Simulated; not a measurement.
Deforming SnP

```
Sn P
1.0
    -1.91550    1.91550    2.98150
     1.91550   -1.91550    2.98150
     1.91550    1.91550   -2.98150
Sn P
1 1
Direct
  0.00000 0.00000 0.00000
  0.42800 0.42800 0.00000
```

Atoms are numbered in the order listed.

Conventional cell: a = 3.831 Å, b = 3.831 Å, c = 5.963 Å, α = 90.00°, β = 90.00°, γ = 90.00°. Around Sn (atom 1) lie 5 P at 2.55 to 2.74 Å. P (atom 2) has 5 Sn at 2.55 to 2.74 Å as nearest neighbours.

The cell is COD entry 4343767, as deposited and not checked against the literature; nothing was relaxed.

Spin–orbit coupling is left out, though it moves levels of the heavy atoms by tenths of an eV or more.

These are results of an electronic-structure code, DFT, PBE, all-electron LAPW, scalar-relativistic, not measurements.

Numerical set-up: a Γ-centred 11×11×13 k mesh, Fermi–Dirac smearing of 0.05 eV, basis error target 0.5 meV/atom, no spin polarisation; this mesh doesn't keep the crystal's whole symmetry, which leaves small spurious terms.

The unchanged cell is at 3.25 GPa.

In a metal, stresses and small energies carry noise from the k mesh.

x, y and z are the Cartesian axes of the cell as listed; fractional coordinates follow a strain, and an engineering shear is twice the off-diagonal strain component.

(1) One change gave: energy change +2 meV/atom; stress change (xx, yy, zz, yz, xz, xy) 0.09, 0.09, -0.03, 0.02, 0.02, -1.41 GPa, compression positive. Which change was it?
A. xy engineering shear strain of +2 %
B. xy engineering shear strain of -1 %
C. atom 1 (Sn) moved by (0.0849, 0.0849, 0.0000) Å

## Answers

(1) A. For xy engineering shear strain of -1 %: energy change under 1 meV/atom; stress change (xx, yy, zz, yz, xz, xy) 0.02, 0.02, 0.00, 0.02, 0.02, 0.66 GPa, compression positive. For atom 1 (Sn) moved by (0.0849, 0.0849, 0.0000) Å: energy change +13 meV/atom; stress change (xx, yy, zz, yz, xz, xy) 0.73, 0.73, -0.18, 0.13, 0.13, 1.04 GPa, compression positive; change of the force on Sn1 (-0.332, -0.332, 0.016) eV/Å.

Run times: 4 timed runs behind this (inputs of 2 atoms) took 4.6 to 5.1 min of wall time each, on one thread (processor not recorded). The program was a development build.
